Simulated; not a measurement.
Below is the output of a Python script on the Python package of the program (0.2.0) that makes a projected density of states of SrZrO₃, space group Imma. Write a script that gives it. Settings: PBEsol, PAW, the default cutoff (420 eV here), 4×4×4 k-points, fixed occupations.

The script reads `srzro3.cif`:
```cif
data_SrZrO3
_cell_length_a 5.812358
_cell_length_b 5.812358
_cell_length_c 5.812358
_cell_angle_alpha 119.81081
_cell_angle_beta 90.50058
_cell_angle_gamma 119.61212
_symmetry_space_group_name_H-M 'P 1'
_symmetry_Int_Tables_number 1
loop_
_symmetry_equiv_pos_as_xyz
'x, y, z'
loop_
_atom_site_label
_atom_site_type_symbol
_atom_site_fract_x
_atom_site_fract_y
_atom_site_fract_z
Sr1 Sr    0.239459    0.489459    0.750000
Sr2 Sr    0.760541    0.510541    0.250000
Zr3 Zr    0.500000    0.000000    0.500000
Zr4 Zr    0.000000    0.000000    0.000000
O5 O    0.668022    0.918022    0.750000
O6 O    0.331978    0.081978    0.250000
O7 O    0.205019    0.500000    0.205019
O8 O    0.794981    0.000000    0.294981
O9 O    0.205019    0.000000    0.705019
O10 O    0.794981    0.500000    0.794981
```

```console
$ python pdos_srzro3.py
density residual by iteration (eV): 3.0e-01 2.9e-02 1.6e-03 4.2e-05 1.3e-05 5.7e-06 9.4e-07 5.5e-08
E-EF      Sr 4S    Sr 5S    Sr 4P    Zr 4S    Zr 5S    Zr 4P    Zr 4D     O 2S     O 2P
-10.0     0.000    0.000    0.000    0.000    0.000    0.000    0.000    0.000    0.000
 -9.0     0.000    0.000    0.000    0.000    0.000    0.000    0.000    0.000    0.000
 -8.0     0.000    0.000    0.000    0.000    0.000    0.000    0.000    0.000    0.000
 -7.0     0.000    0.000    0.000    0.000    0.000    0.000    0.000    0.000    0.000
 -6.0     0.000    0.000    0.000    0.000    0.000    0.000    0.000    0.000    0.000
 -5.0     0.000    0.000    0.000    0.000    0.000    0.000    0.000    0.000    0.000
 -4.0     0.000    0.000    0.000    0.000    0.000    0.000    0.000    0.000    0.000
 -3.0     0.013    0.118    0.075    0.025    0.232    0.038    1.402    0.040    5.190
 -2.0     0.005    0.075    0.082    0.014    0.069    0.092    1.221    0.063    7.854
 -1.0     0.004    0.037    0.051    0.007    0.026    0.027    0.287    0.049    8.139
  0.0     0.000    0.000    0.001    0.000    0.000    0.000    0.001    0.000    0.341
  1.0     0.000    0.000    0.000    0.000    0.000    0.000    0.000    0.000    0.000
  2.0     0.000    0.000    0.000    0.000    0.000    0.000    0.000    0.000    0.000
  3.0     0.000    0.000    0.000    0.000    0.000    0.000    0.000    0.000    0.000
  4.0     0.000    0.008    0.001    0.000    0.001    0.000    0.919    0.002    0.051
  5.0     0.002    0.046    0.006    0.001    0.011    0.001    4.052    0.007    0.840
  6.0     0.014    0.231    0.006    0.004    0.049    0.002    2.699    0.067    0.838
```

The script that was run (others could print the same):

Script `pdos_srzro3.py`:
```python
import warnings

import dft as az
from ase.io import read
import numpy as np

XC = "pbesol"
OCCUPATIONS = "Fixed"
KMESH = (4, 4, 4)
N_EMPTY = 26

warnings.simplefilter("ignore", az.DeckWarning)

atoms = read("srzro3.cif")
srzro3 = az.Crystal.from_ase(atoms)

setup = srzro3.calculation()
setup = setup.functional(XC)
setup = setup.occupations(OCCUPATIONS)
setup = setup.kpoints(*KMESH, center="gamma")
setup = setup.scf(extra_bands=N_EMPTY)
setup = setup.density_of_states(projected=True, energy_step=0.1)
history = []
outcome = setup.session().plan().execute(on_event=lambda event: history.append(event["data"]["dr2_ev"]) if event["event"] == "scf_iter" else None)
r = outcome.report
print("density residual by iteration (eV):", " ".join(f"{value:.1e}" for value in history[:40]))

dos = outcome.density_of_states()
energy = np.asarray(dos.energies_ev) - dos.fermi_ev
curves = {}
for site in outcome.projected_density_of_states().sites:
    for shell in site.shells:
        weight = sum(np.sum(curve.g_bin_mean_per_ev, axis=0) for curve in shell.curves)
        name = f"{site.species} {shell.label}"
        curves[name] = curves.get(name, 0) + weight

print("E-EF   " + " ".join(f"{name:>8s}" for name in curves))
for e in np.arange(-10, 6 + 0.1, 1.0):
    print(f"{e:5.1f}  " + " ".join(f"{np.interp(e, energy, g):8.3f}" for g in curves.values()))
```

Notes:
- The run is spin-unpolarised.
- Semilocal gaps usually lie well under measured ones.
- Under fixed occupations the level called the Fermi level is the highest filled one on the SCF mesh; off the mesh a filled band can lie a little above it.
- The empty d shell of the heavier alkali and alkaline-earth atoms, which makes much of a conduction band, may have no channel.
- The crystal has a gap of about 3.54 eV on the mesh; bins of finite width blur the band edges.
- The structure comes from a database of computed cells and needn't be a stable or known phase.
- Curves are summed over the cell's atoms. Only shells that the potentials hold have channels, so projections don't add up to the total, least of all where a shell is missing (p of most metals); heights and places of peaks move with the mesh.
- The density of states is complete only as far up as bands were computed.
- Run time: 11 s on 1 thread of Intel(R) Xeon(R) Processor @ 2.30GHz, on a shared host, peak memory 0.68 GiB.
